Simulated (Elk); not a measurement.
**Se under changes of volume**

One of the cells (27.261 Å³/atom); the others are scaled copies at fixed shape and fractional positions:

```
CELL_PARAMETERS angstrom
4.36620 0.00000 0.00000
-2.18310 3.78124 0.00000
0.00000 0.00000 4.95360
ATOMIC_POSITIONS crystal
Se 0.77460 0.77460 0.00000
Se 0.00000 0.22540 0.66667
Se 0.22540 0.00000 0.33333
```

| Property | Result |
| --- | --- |
| Program | Elk 11.2.3 (patched build) |
| Functional | PBEsol |
| Potentials or basis | APW+lo converged |
| rgkmax | 10 |
| k mesh | 7 × 7 × 6 |
| Occupations | fermi-dirac, width 0.05 eV |
| Spin | no spin polarisation |

```tsv
volume (Å³/atom)	energy over the lowest point (meV/atom)	gap on the mesh (eV)	largest force (eV/Å)
25.625	21.26	1.08	0.993
26.170	?	?	?
26.716	2.59	1.12	0.512
27.261	0.00	1.14	0.296
27.806	1.29	1.16	0.094
28.351	6.07	1.14	0.094
```

Question: What does the run at 26.170 Å³/atom give?

Answer: Energy over the lowest point 9.52 meV/atom; gap on the mesh 1.10 eV; largest force 0.744 eV/Å.

Worked out: A Birch-Murnaghan fit of order 3 (a polynomial in V^(-2/3)) to the other rows has its minimum at 27.34 Å³/atom with B0 = V·E''(V) = 56 GPa and B' = 4.4 at fixed shape and positions, which overstates the stiffness. It gives 9.52 meV/atom at 26.170 Å³/atom, against the run's 9.52. A parabola through the other rows of the gap, of slope 1.19 eV per unit of ln V there, gives 1.11 eV, against the run's 1.10.

Energies are extrapolated to zero smearing.

Caveats: an odd mesh through Γ misses points on the zone boundary, where band edges often lie; forces at this basis size can be off by some per cent; some core charge leaks from the spheres. Spin-orbit coupling on Se is left out.

Cost: 6 timed runs behind this (PBEsol equation of state; inputs of 3 atoms) took 12 to 14 min of wall time each (median 13 min), on 8 threads of Intel Xeon at 2.5 GHz (Skylake/Cascade Lake). Launch command: `OMP_NUM_THREADS=8 elk`. The hosts were shared with other jobs, which can slow a run.
